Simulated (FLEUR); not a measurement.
**SnSe under changes of volume**

One of the cells (27.271 Å³/atom); the others are scaled copies at fixed shape and fractional positions:

```xyz
2
Lattice="0.0000 3.0100 3.0100 3.0100 0.0000 3.0100 3.0100 3.0100 0.0000" Properties=species:S:1:pos:R:3 pbc="T T T"
Sn    0.0000    0.0000    0.0000
Se    3.0100    3.0100    3.0100
```

Measurements of this composition are mostly on another form, of space group No. 62.

| Property | Result |
| --- | --- |
| Program | FLEUR MaX-R8.1 (later development tree) |
| Functional | LDA |
| Potentials or basis | all-electron |
| Basis | FLAPW |
| Kmax | 4.1 1/bohr |
| k mesh | 8 × 8 × 8 |
| Occupations | fermi-dirac, width 0.05 eV |
| Spin | no spin polarisation |

| volume (Å³/atom) | energy over the lowest point (meV/atom) | gap on the mesh (eV) |
| --- | --- | --- |
| 25.635 | 0.00 | 0.78 |
| 26.180 | 2.60 | 0.75 |
| 27.271 | 18.99 | 0.61 |
| 28.362 | 47.68 | 0.45 |
| 28.907 | ? | ? |

Task: What does the run at 28.907 Å³/atom give?

Result: Energy over the lowest point 65.90 meV/atom; gap on the mesh 0.38 eV.

Worked out: A Birch-Murnaghan fit of order 2 (a polynomial in V^(-2/3)) to the other rows has its minimum at 25.56 Å³/atom, just outside them, with B0 = V·E''(V) = 59 GPa. It gives 65.91 meV/atom at 28.907 Å³/atom, against the run's 65.90. A parabola through the other rows of the gap, of slope -5.49 eV per unit of ln V there, extrapolates to 0.35 eV, against the run's 0.38.

Energies are extrapolated to zero smearing.

Caveats: spin-orbit coupling is left out, which moves the levels of the heavy elements.

A mesh can miss the band edges.

Time and hardware: 5 timed runs behind this (LDA equation of state; inputs of 2 atoms) took 26 to 30 s of wall time each (median 29 s), on one thread of Intel Xeon 6975P-C (Granite Rapids). Launch command: `inpgen -f crystal.txt -profile fastHighL; fleur_MPI`. The hosts were shared, so the times are rough.
